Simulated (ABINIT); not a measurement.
# CsH (Fm-3m) in ABINIT: settings compared

Aim: see how the results for CsH move with the level of theory and the settings. Levels: LDA, PBE, PBEsol. Tasks: single point, relaxation of cell and atoms.

All numbers are computed with ABINIT 10.8.3 (patched build); they aren't measurements. Logs are shortened: lines on timing, memory, paths and dates and some standing lists are left out, and cuts for length are marked. The log counts tension as positive stress, the text compression.

## Step 1: Starting point

The structure is cubic, space group Fm-3m (No. 225). The conventional cell has a = 6.376 Å, b = 6.376 Å, c = 6.376 Å, α = 90.00°, β = 90.00°, γ = 90.00°. Cs (site symmetry m-3m) has 6 H at 3.19 Å as nearest neighbours. H (site symmetry m-3m) is surrounded by 6 Cs at 3.19 Å.

## Step 2: Single point, LDA

run.abi

```
pp_dirpath "./"
pseudos "Cs.upf, H.upf"

acell 4.5085128368 4.5085128368 4.5085128368 Angstrom
rprim
     0.0000000000     0.7071067812     0.7071067812
     0.7071067812     0.0000000000     0.7071067812
     0.7071067812     0.7071067812     0.0000000000
ntypat 2
znucl 55 1
natom 2
typat 1 2
xred
     0.0000000000     0.0000000000     0.0000000000
     0.5000000000     0.5000000000     0.5000000000

ecut 28.0

kptopt 1
ngkpt 5 5 5
nshiftk 1
shiftk 0.0 0.0 0.0

ixc 7

nband 9
occopt 3
tsmear 0.00183747

nstep 100
tolvrs 1.0e-10

iomode 3
prtwf 0
prtden 0
prteig 0
prtebands 0
enunit 2
```

Potentials or basis: PseudoDojo NC SR LDA v0.4.1 standard.

Run with:

```
$ abinit run.abi > log 2>&1
```

run.abo:

```text
.Version 10.8.3 of ABINIT
 Symmetries : space group Fm -3 m (#225); Bravais cF (face-center cubic)
================================================================================
 Values of the parameters that define the memory need of the present run
     intxc =       0    ionmov =       0      iscf =       7    lmnmax =       8
     lnmax =       8     mgfft =      45  mpssoang =       4    mqgrid =    3001
     natom =       2  nloc_mem =       1    nspden =       1   nspinor =       1
    nsppol =       1      nsym =      48    n1xccc =    2501    ntypat =       2
    occopt =       3   xclevel =       1
       mpw =        3117          nfft =       91125          nkpt =          10
================================================================================
================================================================================

--------------------------------------------------------------------------------
------------- Echo of variables that govern the present computation ------------
--------------------------------------------------------------------------------
 -outvars: echo values of preprocessed input variables --------
            acell      8.5198544967E+00  8.5198544967E+00  8.5198544967E+00 Bohr
              amu      1.32905430E+02  1.00794000E+00
             ecut      2.80000000E+01 Hartree
           enunit           2
              ixc           7
         kptrlatt        5    0    0      0    5    0      0    0    5
          kptrlen      4.25992725E+01
            natom           2
            nband           9
            ngfft          45      45      45
             nkpt          10
            nstep         100
             nsym          48
           ntypat           2
           occopt           3
           prtden           0
        prtebands           0
           prteig           0
            prtwf           0
            rprim      0.0000000000E+00  7.0710678120E-01  7.0710678120E-01
                       7.0710678120E-01  0.0000000000E+00  7.0710678120E-01
                       7.0710678120E-01  7.0710678120E-01  0.0000000000E+00
          spgroup         225
           tolvrs      1.00000000E-10
           tsmear      1.83747000E-03 Hartree
            typat      1  2
           xangst      0.0000000000E+00  0.0000000000E+00  0.0000000000E+00
                       3.1880000000E+00  3.1880000000E+00  3.1880000000E+00
            xcart      0.0000000000E+00  0.0000000000E+00  0.0000000000E+00
                       6.0244468894E+00  6.0244468894E+00  6.0244468894E+00
             xred      0.0000000000E+00  0.0000000000E+00  0.0000000000E+00
                       5.0000000000E-01  5.0000000000E-01  5.0000000000E-01
            znucl       55.00000    1.00000

================================================================================

 chkinp: Checking input parameters for consistency.

[... 98 lines left out ...]

 ----iterations are completed or convergence reached----

 Mean square residual over all n,k,spin=   21.828E-10; max=  17.411E-08
 reduced coordinates (array xred) for    2 atoms
       0.000000000000      0.000000000000      0.000000000000
       0.500000000000      0.500000000000      0.500000000000
 rms dE/dt=  0.0000E+00; max dE/dt=  0.0000E+00; dE/dt below (all hartree)
    1       0.000000000000      0.000000000000      0.000000000000
    2       0.000000000000      0.000000000000      0.000000000000

 cartesian coordinates (angstrom) at end:
    1      0.00000000000000     0.00000000000000     0.00000000000000
    2      3.18800000002853     3.18800000002853     3.18800000002853

 cartesian forces (hartree/bohr) at end:
    1     -0.00000000000000    -0.00000000000000    -0.00000000000000
    2     -0.00000000000000    -0.00000000000000    -0.00000000000000
 frms,max,avg= 0.0000000E+00 0.0000000E+00   0.000E+00  0.000E+00  0.000E+00 h/b

 cartesian forces (eV/Angstrom) at end:
    1     -0.00000000000000    -0.00000000000000    -0.00000000000000
    2     -0.00000000000000    -0.00000000000000    -0.00000000000000
 frms,max,avg= 0.0000000E+00 0.0000000E+00   0.000E+00  0.000E+00  0.000E+00 e/A
 length scales=  8.519854496692  8.519854496692  8.519854496692 bohr
              =  4.508512836800  4.508512836800  4.508512836800 angstroms
 Fermi (or HOMO) energy (hartree) =   0.10157   Average Vxc (hartree)=  -0.28350
 Eigenvalues (hartree) for nkpt=  10  k points:
 kpt#   1, nband=  9, wtk=  0.00800, kpt=  0.0000  0.0000  0.0000 (reduced coord)
  -0.72636   -0.22573   -0.22573   -0.22573   -0.00421    0.24859    0.24859    0.24859
   0.27252
      occupation numbers for kpt#   1
   2.00000    2.00000    2.00000    2.00000    2.00000    0.00000    0.00000    0.00000
   0.00000
 prteigrs : prtvol=0 or 1, do not print more k-points.

 Fermi (or HOMO) energy (eV) =   2.76396   Average Vxc (eV)=  -7.71448
 Eigenvalues (   eV  ) for nkpt=  10  k points:
 kpt#   1, nband=  9, wtk=  0.00800, kpt=  0.0000  0.0000  0.0000 (reduced coord)
 -19.76530   -6.14246   -6.14246   -6.14246   -0.11457    6.76437    6.76437    6.76437
   7.41565
 prteigrs : prtvol=0 or 1, do not print more k-points.

--- !EnergyTerms
iteration_state     : {dtset: 1, }
comment             : Components of total free energy in Hartree
kinetic             :  5.64838967685353E+00
hartree             :  3.20041903008628E+00
xc                  : -7.18810317305836E+00
Ewald energy        : -1.64153609975985E+01
psp_core            :  5.04037228544971E-01
local_psp           : -1.30818141984715E+01
non_local_psp       :  3.30555716496557E+00
internal            : -2.40268752686779E+01
'-kT*entropy'       : -2.30696633642448E-13
total_energy        : -2.40268752686782E+01
total_energy_eV     : -6.53804583220010E+02
band_energy         : -2.80228865681234E+00
...

 Cartesian components of stress tensor (hartree/bohr^3)
  sigma(1 1)=  4.45773178E-05  sigma(3 2)=  0.00000000E+00
  sigma(2 2)=  4.45773178E-05  sigma(3 1)=  0.00000000E+00
  sigma(3 3)=  4.45773178E-05  sigma(2 1)=  0.00000000E+00

-Cartesian components of stress tensor (GPa)         [Pressure= -1.3115E+00 GPa]
- sigma(1 1)=  1.31150997E+00  sigma(3 2)=  0.00000000E+00
- sigma(2 2)=  1.31150997E+00  sigma(3 1)=  0.00000000E+00
- sigma(3 3)=  1.31150997E+00  sigma(2 1)=  0.00000000E+00

== END DATASET(S) ==============================================================
================================================================================

 -outvars: echo values of variables after computation  --------
            acell      8.5198544967E+00  8.5198544967E+00  8.5198544967E+00 Bohr
           etotal     -2.4026875269E+01
            fcart     -0.0000000000E+00 -0.0000000000E+00 -0.0000000000E+00
                      -0.0000000000E+00 -0.0000000000E+00 -0.0000000000E+00
            rprim      0.0000000000E+00  7.0710678120E-01  7.0710678120E-01
                       7.0710678120E-01  0.0000000000E+00  7.0710678120E-01
                       7.0710678120E-01  7.0710678120E-01  0.0000000000E+00
           strten      4.4577317755E-05  4.4577317755E-05  4.4577317755E-05
                       0.0000000000E+00  0.0000000000E+00  0.0000000000E+00
           xangst      0.0000000000E+00  0.0000000000E+00  0.0000000000E+00
                       3.1880000000E+00  3.1880000000E+00  3.1880000000E+00
             xred      0.0000000000E+00  0.0000000000E+00  0.0000000000E+00
                       5.0000000000E-01  5.0000000000E-01  5.0000000000E-01
 Calculation completed.
```

It took 12 s on 1 thread of Arm Neoverse V1, shared host; peak memory 0.07 GiB.

Results:

| Quantity | Value |
| --- | --- |
| Free energy | -653.8046 eV |
| Pressure | -1.3 GPa |
| Band gap on the k mesh | 2.48 eV, direct |
| Valence electrons inside the program's atomic spheres | Cs 4.47; H 1.09 |

Levels at points of the mesh, in eV from the valence-band top:
```tsv
k point	band 1	band 2	band 3	band 4	band 5	band 6	band 7	band 8	band 9
(0.00, 0.00, 0.00)	-21.28	-7.66	-7.66	-7.66	-1.63	5.25	5.25	5.25	5.90
```

Caveat: spin-orbit coupling is left out, which moves the levels of the heavy elements; an odd mesh through Γ misses points on the zone boundary, where band edges often lie.

## Step 3: Single point, PBE

run.abi

```
pp_dirpath "./"
pseudos "Cs.upf, H.upf"

acell 3*1.0
rprim
     0.0000000000     6.0244468853     6.0244468853
     6.0244468853     0.0000000000     6.0244468853
     6.0244468853     6.0244468853     0.0000000000
ntypat 2
znucl 55 1
natom 2
typat 1 2
xred
     0.0000000000     0.0000000000     0.0000000000
     0.5000000000     0.5000000000     0.5000000000

ecut 27.0

kptopt 1
ngkpt 5 5 5
nshiftk 1
shiftk 0.0 0.0 0.0

ixc 11

nband 9
occopt 3
tsmear 0.00183747

nstep 100
tolvrs 1.0e-10

iomode 3
prtwf 0
prtden 0
prteig 0
prtebands 0
enunit 1
```

Potentials or basis: unnamed-code NC PBE.

Run with:

```
$ abinit run.abi > log 2>&1
```

It took 9.8 s on 1 thread of Arm Neoverse V1, shared host; peak memory 0.07 GiB.

The run converged. Its results:

* Free energy: -651.9306 eV
* Pressure: 0.2 GPa
* Band gap on the k mesh: 2.79 eV, direct
* Valence electrons inside the program's atomic spheres: Cs 4.48; H 1.13

Levels at points of the mesh, in eV from the valence-band top:
| k point | band 3 | band 4 | band 5 | band 6 | band 7 | band 8 |
| --- | --- | --- | --- | --- | --- | --- |
| (0.00, 0.00, 0.00) | -7.69 | -7.69 | -1.49 | 5.44 | 5.44 | 5.44 |

Caveat: spin-orbit coupling is left out, which moves the levels of the heavy elements; an odd mesh through Γ misses points on the zone boundary, where band edges often lie.

## Step 4: Single point, PBEsol

run.abi: that of step 3 with these lines changed.

```diff
@@ -1 +1,2 @@
+# Pseudopotentials
 pp_dirpath "./"
@@ -3,2 +4,3 @@
 
+# Structure
 acell 3*1.0
@@ -16,4 +18,6 @@
 
-ecut 27.0
+# Plane-wave basis
+ecut 36.0
 
+# k points
 kptopt 1
@@ -23,8 +27,11 @@
 
-ixc 11
+# Exchange and correlation
+ixc -116133
 
+# Bands and occupations
 nband 9
 occopt 3
-tsmear 0.00183747
+tsmear 0.05 eV
 
+# SCF cycle
 nstep 100
@@ -32,2 +39,3 @@
 
+# Output
 iomode 3
@@ -37,2 +45,2 @@
 prtebands 0
-enunit 1
+prtvol 2
```

Potentials or basis: PseudoDojo NC SR PBEsol v0.4.1 standard.

Run with:

```
$ abinit run.abi > log 2>&1
```

It took 13 s on 1 thread of Arm Neoverse V2, shared host; peak memory 0.09 GiB.

It converged, with:

| Property | Result |
| --- | --- |
| Free energy | -651.9538 eV |
| Pressure | -0.5 GPa |
| Band gap on the k mesh | 2.64 eV, direct |
| Valence electrons inside the program's atomic spheres | Cs 4.45; H 1.10 |

Levels at points of the mesh, in eV from the valence-band top:
| k point | band 3 | band 4 | band 5 | band 6 | band 7 | band 8 |
| --- | --- | --- | --- | --- | --- | --- |
| (0.00, 0.00, 0.00) | -7.67 | -7.67 | -1.56 | 5.36 | 5.36 | 5.36 |

Caveat: spin-orbit coupling is left out, which moves the levels of the heavy elements; an odd mesh through Γ misses points on the zone boundary, where band edges often lie.

## Step 5: Relaxation of cell and atoms, PBE

run.abi

```
# Pseudopotentials
pp_dirpath "./"
pseudos "Cs.upf, H.upf"

# Structure
acell 3*1.0 Angstrom
rprim
     0.0000000000     3.1880000000     3.1880000000
     3.1880000000     0.0000000000     3.1880000000
     3.1880000000     3.1880000000     0.0000000000
ntypat 2
znucl 55 1
natom 2
typat 1 2
chkprim 0
chksymtnons 0
tolsym 1.0e-6
xred
            0.0            0.0            0.0
            1/2            1/2            1/2

# Plane-wave basis
ecut 36.0
ecutsm 0.5

# k points
kptopt 1
ngkpt 5 5 5
nshiftk 1
shiftk 0.0 0.0 0.0

# Exchange and correlation
ixc 11

# Bands and occupations
nband 9
occopt 3
tsmear 0.05 eV

# SCF cycle
nstep 80
tolvrs 1.0e-12

# Output
iomode 3
prteig 0
prtebands 0
prtwf 0
prtden 0

# Relaxation
ionmov 2
optcell 2
ntime 50
tolmxf 2.0e-5
dilatmx 1.08
```

Potentials or basis: PseudoDojo NC SR PBE v0.4.1 standard.

Run with:

```
$ abinit run.abi > log 2>&1
```

Wall time 59 s (1 thread of Arm Neoverse V2, shared host); peak memory 0.1 GiB.

Results (log left out):

```
Free energy                            : -652.2998 eV
Relaxed volume                         : 33.25 Å³/atom
Relaxed cell                           : a = 4.547 Å, b = 4.547 Å, c = 4.547 Å, α = 60.00°, β = 60.00°, γ = 60.00°
Space group after relaxing (to 0.05 Å) : Fm-3m (No. 225)
Energy gained by relaxing              : 0.6 meV/atom
Ionic steps                            : 4
Pressure after relaxing                : 0.0 GPa
Band gap on the k mesh                 : 2.81 eV, direct
```

Step by step:
```csv
step,energy change (eV),largest force (eV/Å),pressure (GPa),volume (Å³)
1,0.0000,0.0000,0.25,64.80
2,-0.0001,0.0000,0.24,64.85
3,-0.0013,0.0000,0.01,66.45
4,-0.0013,0.0000,0.00,66.49
```

Final structure:
```
Cs H
1.0
     0.00000    3.21553    3.21553
     3.21553    0.00000    3.21553
     3.21553    3.21553    0.00000
Cs H
1 1
Direct
  0.00000 0.00000 0.00000
  0.50000 0.50000 0.50000
```

Caveat: spin-orbit coupling is left out, which moves the levels of the heavy elements; an odd mesh through Γ misses points on the zone boundary, where band edges often lie. PBE usually gives volumes a little too large and moduli too small.

## Step 6: Overview

| task | level | potentials or basis | cell | cutoff (eV) | cell freedom (optcell) | optimiser (ionmov) | cutoff smearing ecutsm (Ha) | force stop (Ha/bohr) | gap on the mesh (eV) | pressure (GPa) |
| --- | --- | --- | --- | --- | --- | --- | --- | --- | --- | --- |
| single point | LDA | PseudoDojo NC SR LDA v0.4.1 standard | as given | 762 | - | - | - | - | 2.48 | -1.3 |
| single point | PBE | unnamed-code NC PBE | as given | 735 | - | - | - | - | 2.79 | 0.2 |
| single point | PBEsol | PseudoDojo NC SR PBEsol v0.4.1 standard | as given | 980 | - | - | - | - | 2.64 | -0.5 |
| relaxation of cell and atoms | PBE | PseudoDojo NC SR PBE v0.4.1 standard | relaxed | 980 | 2 | 2 | 0.5 | 2e-05 | 2.81 | 0.0 |

Alike in all rows: no spin polarisation; k mesh 5 × 5 × 5; smearing fermi-dirac 0.05 eV.

Caveats: spin-orbit coupling is left out, which moves the levels of the heavy elements; an odd mesh through Γ misses points on the zone boundary, where band edges often lie.

Total energies depend on the potentials used, so only differences within one code and one set of settings carry meaning.
